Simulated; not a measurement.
## TiSi under strains and displacements

These are results of DFT PBE, scalar-relativistic, plane waves, PAW, not measurements.

Cutoff 420 eV; k points 12×16×16 on the computed 2-atom cell (Γ-centred); Gaussian smearing, width 0.10 eV; no spin polarisation.

Reference cell:

```
Ti Si
1.0
     3.79895    0.00000    0.00000
     0.00000    1.80670    2.13948
     0.00000   -1.80670    2.13948
Ti Si
1 1
Direct
  0.00000 0.04484 0.04484
  0.50000 0.55666 0.55666
```

Each variant moves atoms of this cell by the vectors given, if any (Å), and then applies a symmetric strain (tensor components, Cartesian axes). The reference cell isn't relaxed at this level. Energies are per atom at zero smearing, counted from the lowest variant. Pressure is positive in compression.

1. strain (xx yy zz yz xz xy, %) -2.12 -3.82 -3.42 0.00 0.00 0.00; moves: Ti1 (0.000, 0.000, -0.100); Si2 (0.000, 0.000, 0.100)
2. strain (xx yy zz yz xz xy, %) -0.79 2.45 1.96 0.00 0.00 -1.12; moves: Ti1 (0.000, 0.000, -0.100); Si2 (0.000, 0.000, 0.100)
3. strain (xx yy zz yz xz xy, %) 3.43 3.11 4.77 0.00 0.00 0.00; moves: Ti1 (0.000, 0.000, -0.100); Si2 (0.000, 0.000, 0.100)
4. no strain; moves: Ti1 (-0.151, 0.072, -0.150)

```
result  ΔE (meV/atom) P (GPa) largest force (eV/Å)
     A            0.0    -2.91                  0.27
     B           47.4   -11.03                  0.10
     C           38.6     2.49                  1.43
     D           53.2    16.66                  0.46
```

(1) Which variant gave which result?

Results:

(1) A is 2, B is 3, C is 4, D is 1. The pressure falls as the cell grows: from the smallest volume to the largest the variants are 1, 4, 2, 3.

Run times: 4 timed runs behind this (PBE single point; inputs of 2 atoms) took 8.4 to 26 s of wall time each, on one thread (processor not recorded). Launch command: `dft run input.yaml --threads 1 --pin off --max-ram 1331MiB --backend cpu --events-out ev --progress --plain --runs-dir out`. The program was a development build.
